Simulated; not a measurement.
Set up this calculation, as the native input.

```yaml
Task: single point
Functional: r2SCAN
Potentials_or_basis: built-in PAW
Cutoff: "500 eV (not typed: the program's choice for these potentials)"
k_mesh: 5 × 7 × 5
Occupations: fermi-dirac, width 0.05 eV
Spin: no spin polarisation
Hubbard_terms: Nb d U = 8 eV, Rh d U = 8 eV
Hubbard_projectors: ortho-atomic (the default)
Double_counting: fll (the default)
```

Crystal: NbRh.

```xyz
4
Lattice="4.5100 0.0000 0.0000 0.0000 2.8130 0.0000 0.0000 0.0000 4.8080" Properties=species:S:1:pos:R:3 pbc="T T T"
Rh    3.3825    1.4065    1.5770
Rh    1.1275    1.4065    3.2310
Nb    3.3825    0.0000    3.9329
Nb    1.1275    0.0000    0.8751
```

One way to write it, as run:

input.yaml

```yaml
crystal:
  lattice:
    - [4.51, 0.0, 0.0]
    - [0.0, 2.813, 0.0]
    - [0.0, 0.0, 4.808]
  atoms:
    - { symbol: Rh, position: [0.75, 0.5, 0.328] }
    - { symbol: Rh, position: [0.25, 0.5, 0.672] }
    - { symbol: Nb, position: [0.75, 0.0, 0.818] }
    - { symbol: Nb, position: [0.25, 0.0, 0.182] }
hamiltonian:
  xc: r2scan
  pseudopotentials: { kind: paw }
  hubbard:
    sites:
      - { species: Nb, l: d, u_eff: 8.0 }
      - { species: Rh, l: d, u_eff: 8.0 }
kpoints:
  mp_grid: { grid: [5, 7, 5] }
scf:
  occupations: { method: fermi_dirac, width: 0.05 }
output:
  forces: true
  stress: true
  eigenvalues: true
  write_density: true
  write_potential: true
  elf: true
  volumetric_format: npy
```

Potentials or basis: built-in PAW.

Command:

```console
$ dft run input.yaml --threads 2 --pin off --max-ram 5632MiB --backend cpu --events-out ev --progress --plain --runs-dir out
```

Results of the run:

The pressure is 33.7 GPa. The largest force is 0.856 eV/Å and the band gap on the k mesh is none (metal or under the smearing width).

Caveat: the pressure on the cell as given is tens of GPa; U without spin polarisation on a metal has little footing; the PAW data sets come from PBE, with cores solved anew for the run's functional, which leaves a small shift of forces and pressure; the U is typed as a test and isn't derived for this compound.

Run time: 13 s on 2 threads of Arm Neoverse V2, on a shared host, peak memory 0.59 GiB.
